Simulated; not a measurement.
The system is Ac.

```
CELL_PARAMETERS angstrom
0.00000 2.65550 2.65550
2.65550 0.00000 2.65550
2.65550 2.65550 0.00000
ATOMIC_POSITIONS crystal
Ac 0.00000 0.00000 0.00000
```

* Program: an electronic-structure code
* Task: relaxation of cell and atoms
* Functional: PBEsol
* Dispersion: D4
* Potentials or basis: all-electron LAPW, relativistic spinors
* Basis error allowed: 0.002 eV/atom
* k mesh: 7 × 7 × 7
* Occupations: methfessel-paxton, width 0.05 eV
* Spin: non-collinear spin, random start, spin-orbit coupling
* Starting moments: [[-0.051, -0.082, 0.128]] μB

At the start: volume 37.45 Å³/atom.

Q: How do energy, volume and symmetry change on relaxing?

A: Over 4 steps the energy falls by 5.1 meV/atom and the volume is 36.20 Å³/atom (-3.4 %); space group Fm-3m (No. 225, to 0.05 Å); moment 0.00 μB per cell.

Step by step:
```
step  energy change (eV)  largest force (eV/Å)  volume (Å³)
   1              0.0000                0.0000        37.45
   2             -0.0050                0.0000        36.35
   3             -0.0051                0.0000        36.20
   4             -0.0051                0.0000        36.20
```

Final structure:
```
Ac
1.0
     0.00000    2.62549    2.62549
     2.62549    0.00000    2.62549
     2.62549    2.62549    0.00000
Ac
1
Direct
  0.00000 0.00000 0.00000
```

Caveat: the starting moments weren't kept.

Time and hardware: a run of the PBEsol+D4 cell relaxation with spin-orbit coupling behind this took 3.5 min (wall time) on 2 threads of Intel Xeon Platinum 8259CL (Skylake/Cascade Lake), with a peak memory of 0.73 GiB. Command: `dft run input.yaml --threads 2 --pin off --max-ram 5120MiB --backend cpu --events-out ev --progress --plain --runs-dir out`. The host was shared, and the program was a development build.
